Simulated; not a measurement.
Ti2Te2P:

```
Te Ti P
1.0
     1.82518    1.05377    9.94446
    -1.82518    1.05377    9.94446
     0.00000   -2.10754    9.94446
Te Ti P
2 2 1
Direct
  0.77175 0.77175 0.77175
  0.22825 0.22825 0.22825
  0.37784 0.37784 0.37784
  0.62216 0.62216 0.62216
  0.00000 0.00000 0.00000
```

The cell is a database's computed one.

Base run:

- Program: an electronic-structure code
- Functional: PBEsol
- Potentials or basis: built-in PAW
- Cutoff: 420 eV (not typed: the program's choice for these potentials)
- k mesh: 6 × 6 × 6
- Occupations: fermi-dirac, width 0.05 eV
- Spin: no spin polarisation
- Hubbard terms: Ti d U = 6 eV

Its results: band gap on the k mesh none (metal or under the smearing width); pressure 1.9 GPa; largest force 0.312 eV/Å.

Q: After a change of settings the same cell gave: band gap on the k mesh none (metal or under the smearing width); pressure -3.1 GPa; largest force 0.193 eV/Å. Which change was it?
A. hubbard terms from Ti d U = 6 eV to none; hubbard projectors from ortho-atomic (the default) to none
B. functional from PBEsol to PBE; hubbard terms from Ti d U = 6 eV to none; hubbard projectors from ortho-atomic (the default) to none
C. hubbard terms from Ti d U = 6 eV to Ti d U = 4 eV

A: A.

Caveats: the PAW data sets come from PBE, with cores solved anew for the run's functional, which leaves a small shift of forces and pressure; U without spin polarisation on a metal has little footing (some runs); the U is typed as a test and isn't derived for this compound (some runs); spin-orbit coupling is left out, which moves the levels of the heavy elements (some runs).

Wall times with 5 atoms in the input: PBE single point, 6.8 s; PBEsol+U single point (6 runs), 8.7 to 14 s each; PBEsol band structure, 16 s. They ran on 2 threads of Arm Neoverse V1. Launch command: `dft run input.yaml --threads 2 --pin off --max-ram 5632MiB --backend cpu --events-out ev --progress --plain --runs-dir out`. Each time covers all that its run computed. The hosts were shared, so the times are rough. The program was a development build.
